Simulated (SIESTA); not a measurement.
LaTe under changes of volume

One of the cells (33.991 Å³/atom); the others are scaled copies at fixed shape and fractional positions:

```
La Te
1.0
     0.00000    3.23931    3.23931
     3.23931    0.00000    3.23931
     3.23931    3.23931    0.00000
La Te
1 1
Direct
  0.00000 0.00000 0.00000
  0.50000 0.50000 0.50000
```

| Property | Result |
| --- | --- |
| Program | SIESTA 5.4.2 |
| Functional | PBE |
| Potentials or basis | PseudoDojo 0.4 standard (PBE files) |
| Basis | DZP (energy shift 0.002 Ry; radii capped at 9.5 bohr) |
| Grid cutoff | 800 Ry |
| Energy shift | 0.002 Ry |
| k mesh | 7 × 7 × 7 |
| Occupations | fermi-dirac, width 0.05 eV |
| Spin | no spin polarisation |

```tsv
volume (Å³/atom)	energy over the lowest point (meV/atom)	pressure (GPa)
31.325	90.39	8.2
31.991	?	?
32.658	36.53	4.8
33.991	7.90	2.2
34.657	1.87	1.0
35.324	0.00	0.0
```

What does the run at 31.991 Å³/atom give?

Energy over the lowest point 59.93 meV/atom; pressure 6.5 GPa.

Worked out: A Birch-Murnaghan fit of order 3 (a polynomial in V^(-2/3)) to the other rows has its minimum at 35.25 Å³/atom with B0 = V·E''(V) = 53 GPa and B' = 4.6. It gives 59.93 meV/atom at 31.991 Å³/atom, against the run's 59.93, and -dE/dV = 6.4 GPa, against 6.5.

Energies are extrapolated to zero smearing.

Caveats: semicore shells carry a single zeta, which can move pressures by several GPa and volumes by a few percent; the basis of atomic orbitals isn't converged, which shifts pressures, moduli and gaps.

Timing: 6 timed runs behind this (PBE single point; inputs of 2 atoms) took 41 to 55 s of wall time each (median 46 s), on one thread of Arm Neoverse V2. Launch command of the longest: `siesta LaTe.fdf > LaTe.out 2>&1`. The hosts were shared with other jobs.
